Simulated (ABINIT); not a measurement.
Crystal: ZrGeTe.

```
Te Zr Ge
1.0
     3.86600    0.00000    0.00000
     0.00000    3.86600    0.00000
     0.00000    0.00000    8.59900
Te Zr Ge
2 2 2
Direct
  0.50000 0.00000 0.37200
  0.00000 0.50000 0.62800
  0.50000 0.00000 0.75100
  0.00000 0.50000 0.24900
  0.50000 0.50000 0.00000
  0.00000 0.00000 0.00000
```

```yaml
Program: ABINIT 10.8.3 (patched build)
Task: single point
Functional: PBE
Potentials_or_basis: JTH PAW PBE v2.0
Cutoff: 599 eV
k_mesh: 7 × 7 × 3
Occupations: fermi-dirac, width 0.05 eV
Spin: no spin polarisation
```

On this cell: pressure 2.8 GPa; largest force 0.517 eV/Å; band gap on the k mesh none (metal or under the smearing width).

The same run follows on a disturbed copy (atoms moved at random, drawn with an rms of 0.05 Å):

```
CELL_PARAMETERS angstrom
3.86600 0.00000 0.00000
0.00000 3.86600 0.00000
0.00000 0.00000 8.59900
ATOMIC_POSITIONS crystal
Te 0.50366 0.00330 0.37231
Te 0.99135 0.50840 0.62593
Zr 0.50710 0.00030 0.74875
Zr 0.99476 0.48942 0.24500
Ge 0.50008 0.49938 0.99239
Ge 0.99479 0.99564 0.00066
```

Task: What does the disturbed cell give?

Result: The energy (extrapolated to zero smearing) moves by +5.7 meV/atom; pressure 2.9 GPa; largest force 0.773 eV/Å; band gap on the k mesh none (metal or under the smearing width).

Forces in eV/Å, atoms in the order of the input:
```
Te  -0.299 -0.288  0.317
Te   0.485 -0.253 -0.547
Zr  -0.510  0.182  0.224
Zr   0.273  0.402 -0.103
Ge  -0.098 -0.008  0.320
Ge   0.149 -0.035 -0.212
```

Stress tensor (GPa, compression positive):
```
 2.55 -0.02 -0.20
-0.02  3.12  0.01
-0.20  0.01  3.02
```

Timing: of two timed runs behind this (PBE single point; inputs of 6 atoms), the shorter took 2.3 min of wall time and the longer 18 min, on one thread of Arm Neoverse V2. Launch command: `abinit run.abi > log 2>&1`. The hosts were shared with other jobs.
